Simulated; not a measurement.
Crystal: AgI (Iodargyrite).

```
I Ag
1.0
     4.59000    0.00000    0.00000
    -2.29500    3.97506    0.00000
     0.00000    0.00000    7.52000
I Ag
2 2
Direct
  0.33333 0.66667 0.50000
  0.66667 0.33333 0.00000
  0.33333 0.66667 0.13000
  0.66667 0.33333 0.63000
```

Base run:

| Property | Result |
| --- | --- |
| Program | unnamed code |
| Functional | PBEsol |
| Potentials or basis | all-electron LAPW, scalar-relativistic |
| Cutoff | 236 eV (chosen from the basis error) |
| Basis error allowed | 0.002 eV/atom |
| k mesh | 7 × 7 × 4 |
| Occupations | fermi-dirac, width 0.05 eV |
| Spin | no spin polarisation |

Its results: band gap on the k mesh 1.24 eV, direct; pressure -0.7 GPa; largest force 0.079 eV/Å.

Problem. The run is repeated on the same cell with these changes: functional from PBEsol to PBE. What comes out?

Solution. Band gap on the k mesh 1.38 eV, direct; pressure 1.8 GPa; largest force 0.082 eV/Å.

PBE binds less tightly than PBEsol, so the same cell stands under more pressure.

Caveats: spin-orbit coupling is left out, which moves the levels of the heavy elements.

Wall times with 4 atoms in the input: PBEsol band structure, 48 s; PBE band structure, 48 s. They ran on 2 threads of Arm Neoverse V2. This isn't a like-for-like benchmark. The hosts were shared with other jobs. The program was a development build.
